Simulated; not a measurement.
Crystal: YGa2.

```xyz
3
Lattice="4.2170 0.0000 0.0000 -2.1085 3.6520 0.0000 0.0000 0.0000 4.1110" Properties=species:S:1:pos:R:3 pbc="T T T"
Y     0.0000    0.0000    0.0000
Ga    2.1085    1.2173    2.0555
Ga    0.0000    2.4347    2.0555
```

```yaml
Program: an electronic-structure code
Task: single point
Functional: PBE
Potentials_or_basis: built-in PAW
Cutoff: "420 eV (not typed: the program's choice for these potentials)"
k_mesh: 7 × 7 × 7
Occupations: fermi-dirac, width 0.05 eV
Spin: no spin polarisation
```

On this cell: pressure 0.1 GPa; largest force under 0.003 eV/Å; band gap on the k mesh none (metal or under the smearing width).

The same run follows on a disturbed copy (atoms moved at random, drawn with an rms of 0.05 Å):

```
Y Ga
1.0
     4.21700    0.00000    0.00000
    -2.10850    3.65203    0.00000
     0.00000    0.00000    4.11100
Y Ga
1 2
Cartesian
  0.0500 0.0019 -0.0112
  2.1106 1.2410 2.0337
  0.0224 2.4507 2.0610
```

**Question.** What changes?

**Answer.** The energy (extrapolated to zero smearing) moves by +2.0 meV/atom; pressure 0.1 GPa; largest force 0.289 eV/Å; band gap on the k mesh none (metal or under the smearing width).

Forces in eV/Å, atoms in the order of the input:
```
Y   -0.162  0.076  0.013
Ga   0.268 -0.109 -0.006
Ga  -0.105  0.033 -0.007
```

Stress tensor (GPa, compression positive):
```
 0.24 -0.33 -0.01
-0.33 -0.03  0.01
-0.01  0.01  0.07
```

Timing: of two timed runs behind this (PBE single point; inputs of 3 atoms), the shorter took 1.6 s of wall time and the longer 19 s, on 2 threads of Arm Neoverse V1. Launch command: `dft run input.yaml --threads 2 --pin off --max-ram 5120MiB --backend cpu --events-out ev --progress --plain --runs-dir out`. The hosts were shared with other jobs. The program was a development build.
